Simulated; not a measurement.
Runs of the program on ZnF2. Symmetry: P4_2/mnm, No. 136, tetragonal system. The conventional cell has a = 4.705 Å, b = 4.705 Å, c = 3.134 Å, α = 90.00°, β = 90.00°, γ = 90.00°. Around Zn (site symmetry mmm) lie 6 F at 2.01 to 2.05 Å. Around F (site symmetry m2m) lie 3 Zn at 2.01 to 2.05 Å.

```csv
task,level,cell,k mesh,cutoff (eV),points for each segment of the path,gap on the mesh (eV),pressure (GPa),relaxed volume (Å³/atom),largest force (eV/Å)
band structure,LDA,as given,6 × 6 × 9,420,14,3.34,-5.7,-,0.11
relaxation of cell and atoms,r2SCAN,relaxed,6 × 6 × 9,500,-,4.28,0.0,11.53,-
band structure,r2SCAN,as given,6 × 6 × 9,500,14,4.25,(a),-,0.05
band structure,PBEsol,as given,6 × 6 × 9,420,14,3.41,0.2,-,(b)
band structure,PBE,as given,6 × 6 × 9,420,14,3.55,5.9,-,0.02
band structure,PBE0,as given,4 × 4 × 6,420,4,6.88,-,-,0.06
relaxation of cell and atoms,LDA,relaxed,6 × 6 × 9,420,-,3.45,0.0,11.04,-
relaxation of cell and atoms,PBE,relaxed,6 × 6 × 9,420,-,3.53,0.0,12.19,-
```

Alike in all rows: potentials or basis built-in PAW; no spin polarisation; smearing fermi-dirac 0.05 eV.

Question: Fill in the values left out.

Answer: (a) -0.4; (b) 0.07.

Caveats: the PAW data sets come from PBE, with cores solved anew for the run's functional, which leaves a small shift of forces and pressure (some runs); odd divisions of the mesh miss points on the zone boundary, where band edges often lie, so the gap on the mesh can be too wide (some runs); the plane-wave basis is chosen anew once the cell has moved, so the energies of steps on either side of that aren't comparable (some runs).

A k mesh can miss the band edges.

Not every run made on this cell is shown here.

Timing: 8 timed runs behind this (inputs of 6 atoms) took 8.6 to 51 s of wall time each (median 24 s), on 2 threads of AMD EPYC 7R13 (Zen 3) or Intel Xeon at 2.7 GHz, plus one NVIDIA H100 GPU for one of the runs. Among them: PBE band structure, 8.6 s on 2 threads; PBEsol band structure, 12 s on 2 threads; LDA cell relaxation, 33 s on 2 threads; PBE0 band structure, 51 s on one NVIDIA H100 GPU, with 2 threads. Each time covers all that its run computed. The hosts were shared, and the program was a development build.
